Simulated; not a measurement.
Space group Pm-3m (No. 221). a = 4.016 Å, b = 4.016 Å, c = 4.016 Å, α = 90.00°, β = 90.00°, γ = 90.00°
```
atom site symmetry x y z
  Sr    1b m-3m  0.5000  0.5000  0.5000
  Hg    1a m-3m  0.0000  0.0000  0.0000
```

Equation of state of this SrHg structure (not necessarily the ground state), with shape and atoms relaxed at each volume where symmetry leaves them free. It has no gap at any of these volumes. Level of theory: DFT PBE, scalar-relativistic, plane waves, PAW.

Plane waves to 420 eV, a k mesh through Γ of 10×10×10 on the computed 2-atom cell and Gaussian smearing (0.10 eV); no spin polarisation.

```tsv
V (Å³/atom)	E − E(largest V) (meV/atom)	P (GPa)
28.497	28.54	4.81
29.469	4.20	3.29
30.440	-11.81	2.02
31.412	-20.73	0.94
32.383	-23.58	0.02
33.355	-21.27	-0.76
34.326	-14.56	-1.41
35.622	0.00	-2.13
```

Fit a third-order Birch–Murnaghan equation to E(V).

V0 = 32.41 Å³/atom, B0 = 28 GPa, B0' = 4.4.

Spin-orbit coupling is left out, which matters for the bands of heavy elements.

Wall-clock times with 2 atoms in the input, where recorded: PBE single point (7 runs), 5.3 to 6.1 s each on one thread (processor not recorded); PBE cell relaxation, 8.6 s on 2 threads of Arm Neoverse V1. Each time covers all that its run computed. Some hosts were shared, and the program was a development build.
